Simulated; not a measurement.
Input, command and steps of a relaxation.

```yaml
crystal:
  lattice:
    - [3.2544051931, 0.0, 0.0]
    - [-1.6272025965, 2.8183975714, 0.0]
    - [0.0, 0.0, 4.76895112]
  atoms:
    - { symbol: Mg, position: [0.0, 0.0, 0.0] }
    - { symbol: H, position: [0.6666666667, 0.3333333333, 0.5838266529] }
    - { symbol: H, position: [0.3333333333, 0.6666666667, 0.4161733471] }
    - { symbol: O, position: [0.6666666667, 0.3333333333, 0.7844441094] }
    - { symbol: O, position: [0.3333333333, 0.6666666667, 0.2155558906] }
basis:
  ecutwfc: 420
kpoints:
  mp_grid: { grid: [12, 12, 6] }
hamiltonian:
  xc: pbe
scf:
  occupations: { method: gaussian, width: 0.02 }
output:
  forces: true
  stress: true
  eigenvalues: true
relax:
  adjacent_minimum: "off"
  f_tol: 0.008
  max_steps: 40
  cell: { stress_tol: 0.015, fix: [a, b, gamma] }
```

```bash
dft run input.yaml --threads 1 --pin off --max-ram 2560MiB --backend cpu --events-out ev --progress --plain --runs-dir out
```

These are results of an electronic-structure code, DFT PBE, scalar-relativistic, plane waves, PAW, not measurements.

Of 7 frames 6 are shown, positions in Å and forces in eV/Å; the SCF threshold varies from step to step. Steps run on the plane waves of an earlier cell, with a Pulay correction in the pressure. The basis is chosen afresh for the last frame, the zero of the energies, and at times for earlier ones too; energy and pressure step there, also at an unchanged geometry.

```xyz
5
Lattice="3.2544 0.0000 0.0000 -1.6272 2.8184 0.0000 0.0000 0.0000 4.7690" Properties=species:S:1:pos:R:3:forces:R:3 pbc="T T T" step=1 free_energy_over_end_meV_per_atom=1.59 pressure_GPa=-0.91
Mg    0.0000    0.0000    0.0000    0.0000    0.0000    0.0000
H     1.6272    0.9395    2.7842    0.0000    0.0000   -0.6228
H     0.0000    1.8789    1.9847    0.0000    0.0000    0.6228
O     1.6272    0.9395    3.7410    0.0000    0.0000    0.6462
O     0.0000    1.8789    1.0280    0.0000    0.0000   -0.6462
5
Lattice="3.2544 0.0000 0.0000 -1.6272 2.8184 0.0000 0.0000 0.0000 4.8039" Properties=species:S:1:pos:R:3:forces:R:3 pbc="T T T" step=2 free_energy_over_end_meV_per_atom=0.37 pressure_GPa=-2.02
Mg    0.0000    0.0000    0.0000    0.0000    0.0000    0.0000
H     1.6272    0.9395    2.8119    0.0000    0.0000   -0.1628
H     0.0000    1.8789    1.9920    0.0000    0.0000    0.1628
O     1.6272    0.9395    3.7778    0.0000    0.0000    0.1614
O     0.0000    1.8789    1.0262    0.0000    0.0000   -0.1614
5
Lattice="3.2544 0.0000 0.0000 -1.6272 2.8184 0.0000 0.0000 0.0000 4.7973" Properties=species:S:1:pos:R:3:forces:R:3 pbc="T T T" step=3 free_energy_over_end_meV_per_atom=0.21 pressure_GPa=-2.36
Mg    0.0000    0.0000    0.0000    0.0000    0.0000    0.0000
H     1.6272    0.9395    2.8020    0.0000    0.0000   -0.0044
H     0.0000    1.8789    1.9954    0.0000    0.0000    0.0044
O     1.6272    0.9395    3.7711    0.0000    0.0000    0.0066
O     0.0000    1.8789    1.0262    0.0000    0.0000   -0.0066
5
Lattice="3.2544 0.0000 0.0000 -1.6272 2.8184 0.0000 0.0000 0.0000 4.7975" Properties=species:S:1:pos:R:3:forces:R:3 pbc="T T T" step=4 free_energy_over_end_meV_per_atom=0.21 pressure_GPa=-2.37
Mg    0.0000    0.0000    0.0000    0.0000    0.0000    0.0000
H     1.6272    0.9395    2.8022    0.0000    0.0000   -0.0001
H     0.0000    1.8789    1.9953    0.0000    0.0000    0.0001
O     1.6272    0.9395    3.7715    0.0000    0.0000    0.0001
O     0.0000    1.8789    1.0260    0.0000    0.0000   -0.0001
5
Lattice="3.2544 0.0000 0.0000 -1.6272 2.8184 0.0000 0.0000 0.0000 4.7975" Properties=species:S:1:pos:R:3:forces:R:3 pbc="T T T" step=5 free_energy_over_end_meV_per_atom=0.00 pressure_GPa=-2.33
Mg    0.0000    0.0000    0.0000    0.0000    0.0000    0.0000
H     1.6272    0.9395    2.8022    0.0000    0.0000    0.0003
H     0.0000    1.8789    1.9953    0.0000    0.0000   -0.0003
O     1.6272    0.9395    3.7715    0.0000    0.0000   -0.0003
O     0.0000    1.8789    1.0260    0.0000    0.0000    0.0003
5
Lattice="3.2544 0.0000 0.0000 -1.6272 2.8184 0.0000 0.0000 0.0000 4.7953" Properties=species:S:1:pos:R:3:forces:R:3 pbc="T T T" step=7 free_energy_over_end_meV_per_atom=0.00 pressure_GPa=-2.33
Mg    0.0000    0.0000    0.0000    0.0000    0.0000    0.0000
H     1.6272    0.9395    2.8001    0.0000    0.0000    0.0011
H     0.0000    1.8789    1.9952    0.0000    0.0000   -0.0011
O     1.6272    0.9395    3.7694    0.0000    0.0000   -0.0014
O     0.0000    1.8789    1.0259    0.0000    0.0000    0.0014
```

Time: 13 s on 1 thread of Intel(R) Xeon(R) 6975P-C (Granite Rapids), on a shared host, peak memory 0.42 GiB.

The cell holds layers, and where no dispersion correction was added their binding is poorly described.